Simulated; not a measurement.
Input for the program (plane-wave DFT, PAW):

```yaml
crystal:
  lattice:
    - [1.5612235756, -2.2136496464, 0.0]
    - [1.5612235756, 2.2136496464, 0.0]
    - [0.0, 0.0, 4.2848897966]
  atoms:
    - { symbol: Ta, position: [0.5, 0.5, 0.5] }
    - { symbol: Mo, position: [0.0, 0.0, 0.0] }
basis:
  ecutwfc: 500
kpoints:
  mp_grid: { grid: [16, 16, 10] }
hamiltonian:
  xc: r2scan
scf:
  occupations: { method: gaussian, width: 0.1 }
output:
  forces: true
  stress: true
  eigenvalues: true
```

Launched with
```bash
dft run input.yaml --threads 1 --pin off --max-ram 1331MiB --backend cpu --events-out ev --progress --plain --runs-dir out
```

Theory: DFT r2SCAN, scalar-relativistic, plane waves, PAW.

From the run's log, abridged:

```
Pseudopotentials: kind: paw
Pseudopotential: Ta, paw, valence charge 13, recommended cutoff 500 eV (meta_gga)
Pseudopotential: Mo, paw, valence charge 14, recommended cutoff 500 eV (meta_gga)
Functional definition: r2SCAN
Crystal: 2 atoms, lattice volume = 29.617 Å³
Basis set: ecut = 500 eV, 743 PW (Γ), exchange–correlation on 80×80×128 points (64 copies of the dense FFT grid, shifted against one another)
Bands: 18, of which v1, the nominal top of the filled ones, is band 14 counted from 1 (13 counted from 0)
Symmetry: 8 space group operations
Space group: Cmmm (ITA 65), of the structure as read, at distance tolerance 3.1e-5 Å
k-points: 438 of 2560
Initial density: superposition of atomic densities (neutral atoms: chi_scale 0, normalization atom), corrected by the library's trained network
Initial wavefunctions: pseudopotential atomic-orbital guess
Functional: x = r2scan, c = r2scan; τ floored in thin density (d = 2e-4 eV/Å³)
SCF iter   1: F=—  HF=-14911.728566 eV  |F-HF|=—  |Δ(HF+E_count)|=         —  Δρ=1.37e-2  dr2=1.19e-1  dr2_τ=5.83e-2  ethr=1.77e-3  ⟨swp⟩=5.3  Hψ=38363  notcnv=0
SCF iter   2: F=—  HF=-14911.748044 eV  |F-HF|=—  |Δ(HF+E_count)|=   1.95e-2  Δρ=4.08e-3  dr2=1.69e-3  dr2_τ=4.57e-3  ethr=4.40e-4  ⟨swp⟩=2.0  Hψ=12704  notcnv=0  defer=129
SCF iter   3: F=—  HF=-14911.749575 eV  |F-HF|=—  |Δ(HF+E_count)|=   1.53e-3  Δρ=2.20e-3  dr2=5.88e-4  dr2_τ=9.86e-5  ethr=6.26e-6  ⟨swp⟩=2.0  Hψ=9915  notcnv=0  defer=129
SCF iter   4: F=—  HF=-14911.749822 eV  |F-HF|=—  |Δ(HF+E_count)|=   2.47e-4  Δρ=8.88e-4  dr2=6.10e-5  dr2_τ=1.26e-5  ethr=2.18e-6  ⟨swp⟩=2.1  Hψ=9430  notcnv=0  defer=129
SCF iter   5: F=—  HF=-14911.749867 eV  |F-HF|=—  |Δ(HF+E_count)|=   4.48e-5  Δρ=2.45e-4  dr2=4.65e-6  dr2_τ=9.76e-7  ethr=2.26e-7  ⟨swp⟩=2.3  Hψ=10012  notcnv=0  defer=129
SCF iter   6: F=—  HF=-14911.749871 eV  |F-HF|=—  |Δ(HF+E_count)|=   4.35e-6  Δρ=3.96e-5  dr2=3.33e-7  dr2_τ=2.93e-8  ethr=1.72e-8  ⟨swp⟩=2.3  Hψ=11261  notcnv=0  defer=129
SCF iter   7: F=-14911.749872 eV  HF=-14911.749872 eV  |F-HF|=1.06e-9  |Δ(HF+E_count)|=   1.22e-7  Δρ=6.32e-6  dr2=5.11e-9  dr2_τ=1.36e-9  ethr=3.70e-10  ⟨swp⟩=6.0  Hψ=28448  notcnv=0
SCF 1 converged in 7 iterations: F = -14911.749872 eV  dr2 = 5.11e-9
SCF converged after 7 iterations
Free energy (F): -14911.749872 eV
Harris-Foulkes:  -14911.749872 eV  (|F-HF|=1.06e-9)
Internal energy: -14911.744808 eV  (E = F + TS)
E sigma→0 (E₀):  -14911.747340 eV
Entropy (-TS):   -0.005064 eV (-2.532 meV/atom)
Fermi energy:    22.534823 eV
--- Per-component energies (eV) ---
  E_band       = -104.777138
  E_kinetic    = 818.534292
  E_local      = -1184.366377  (includes V_loc(G=0)·N_el)
  E_nonlocal   = 160.512161
  E_hartree    = 411.791731
  E_xc         = -386.780836
  E_vxc        = -484.171984  (∫ρ·V_xc dr)
  E_paw        = -11642.137392  (= ΣΔE_a)
  E_vpaw       = -267.525065  (= ΣTr[D̂ρ^β])
  E_aug_tail   = 0.000088  (compensation charges beyond the density's cutoff)
  E_vtau       = 28.658153  (kinetic-family band-sum trace: ∫τ·v_τ [+ j·A + Jᵃ·Aᵃ] dr)
  E_ewald      = -3088.320992
  E_core_change = -0.977484  (= ΣΔE_core)
  E_smearing   = -0.005064  (= −TS)
--- Forces (eV/Å), atoms counted from 1 ---
  atom   1  Ta     0.00000000     0.00000000     0.00000000
  atom   2  Mo     0.00000000     0.00000000     0.00000000
--- Stress (GPa, compression-positive) ---
       32.923709       0.000000       0.000000
        0.000000      37.166342       0.000000
        0.000000       0.000000      37.480487
  P = ⅓ Tr σ = 35.8568 GPa (358.568 kbar)
--- Band table (eV; the first three rows and the last of 438) ---
  k-point 0: bands = ["-46.0993", "-39.8172", "-13.8958", "-12.7843", "-12.4393", "-11.5320", "-11.3992", "-11.1801", "14.2598", "17.0354", "19.5085", "21.8113", "22.3306", "22.7069", "25.2008", "25.3750", "25.4466", "27.3010"]
  k-point 1: bands = ["-46.0990", "-39.8180", "-13.8547", "-12.7763", "-12.4393", "-11.5839", "-11.4093", "-11.1801", "14.3973", "17.0913", "19.5597", "21.9436", "22.3378", "22.6120", "24.7830", "25.1827", "25.5785", "27.2154"]
  k-point 2: bands = ["-46.0981", "-39.8202", "-13.7373", "-12.7549", "-12.4392", "-11.7293", "-11.4365", "-11.1800", "14.7899", "17.2382", "19.7084", "22.3275", "22.3318", "22.3519", "23.9081", "25.1360", "25.2716", "27.0148"]
  k-point 437: bands = ["-45.8771", "-39.5502", "-13.8152", "-13.2513", "-13.0250", "-12.9070", "-12.2064", "-11.9022", "18.3121", "18.5464", "19.3667", "19.8913", "22.1331", "23.3934", "23.6185", "24.7957", "27.7937", "31.4609"]
```

The run converged.

Spin–orbit coupling is left out, which can shift energies with elements as heavy as these.

Time and hardware: the r2SCAN single point behind this (2 atoms in its input) took 11 s (wall time) on one thread (processor not recorded). The program was a development build.
